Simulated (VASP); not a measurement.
# Find the fault: Ta, band structure

Ta, Fm-3m (no. 225), 1 atom in the cell. PBE; PAW potentials Ta_pv (PBE set).

VASP stops with «IBZKPT: tetrahedron method fails for NKPT<4. NKPT = 1».

The input:

INCAR:
```
GGA = PE
ISMEAR = -5
SIGMA = 0.03
LWAVE = False
LCHARG = False
NBANDS = 20
PREC = Accurate
LASPH = True
LREAL = False
ALGO = Normal
EDIFF = 1E-6
NELM = 79
GGA_COMPAT = False
ENCUT = 260
LMAXMIX = 4
```

KPOINTS:
```
Automatic mesh
0
Gamma
  1 1 1
  0 0 0
```

KPOINTS_OPT:
```
path GXWKGLUWLK,UX
12
line-mode
reciprocal
 0.0000000000  0.0000000000  0.0000000000  G
 0.5000000000  0.0000000000  0.5000000000  X

 0.5000000000  0.0000000000  0.5000000000  X
 0.5000000000  0.2500000000  0.7500000000  W

 0.5000000000  0.2500000000  0.7500000000  W
 0.3750000000  0.3750000000  0.7500000000  K

 0.3750000000  0.3750000000  0.7500000000  K
 0.0000000000  0.0000000000  0.0000000000  G

 0.0000000000  0.0000000000  0.0000000000  G
 0.5000000000  0.5000000000  0.5000000000  L

 0.5000000000  0.5000000000  0.5000000000  L
 0.6250000000  0.2500000000  0.6250000000  U

 0.6250000000  0.2500000000  0.6250000000  U
 0.5000000000  0.2500000000  0.7500000000  W

 0.5000000000  0.2500000000  0.7500000000  W
 0.5000000000  0.5000000000  0.5000000000  L

 0.5000000000  0.5000000000  0.5000000000  L
 0.3750000000  0.3750000000  0.7500000000  K

 0.6250000000  0.2500000000  0.6250000000  U
 0.5000000000  0.0000000000  0.5000000000  X
```

POSCAR:
```
Ta
1.0
    0.0000000000      2.1100000000      2.1100000000
    2.1100000000      0.0000000000      2.1100000000
    2.1100000000      2.1100000000      0.0000000000
Ta
1
Direct
    0.0000000000      0.0000000000      0.0000000000
```

Commands:
```
cat potpaw_PBE.64/Ta_pv/POTCAR > POTCAR
mpirun -np 1 vasp_std > vasp.out
```

## Answer

Cause: tetrahedra on too few k points. The tetrahedron method (ISMEAR = -5 or -4) interpolates between k points, and needs at least four that differ by symmetry.

k mesh: 1 × 1 × 1 becomes 12 × 12 × 12.

Changes that mend it:
```
- ISMEAR = -5
+ ISMEAR = -1
```

The faulty run was also given a lower NELM, to keep it short.
